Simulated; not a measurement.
TePb: equation of state with r2SCAN

TePb:

```
Pb Te
1.0
     0.00000    3.23100    3.23100
     3.23100    0.00000    3.23100
     3.23100    3.23100    0.00000
Pb Te
1 1
Direct
  0.00000 0.00000 0.00000
  0.50000 0.50000 0.50000
```

| Quantity | Value |
| --- | --- |
| Program | unnamed code |
| Task | equation of state |
| Functional | r2SCAN |
| Potentials or basis | all-electron LAPW, scalar-relativistic |
| Basis error allowed | 0.001 eV/atom |
| k mesh | 7 × 7 × 7 |
| Occupations | fermi-dirac, width 0.05 eV |
| Spin | no spin polarisation |

```
Equilibrium volume                      : 34.88 Å³/atom
Bulk modulus                            : 42 GPa
Pressure derivative of the bulk modulus : 4.5
```

Energy against volume, from the lowest point:
| volume (Å³/atom) | energy (meV/atom) |
| --- | --- |
| 31.706 | 45.17 |
| 32.380 | 26.91 |
| 33.055 | 13.77 |
| 33.730 | 5.20 |
| 34.404 | 0.75 |
| 35.079 | 0.00 |
| 35.753 | 2.58 |

All runs of the series together: 94 s on 1 thread of Arm Neoverse V1, on a shared host.

Caveat: this odd mesh misses L, where the gap lies, so gap, dielectric constants and Born charges aren't listed. Spin-orbit coupling is left out, which matters for the levels of Pb, Te.
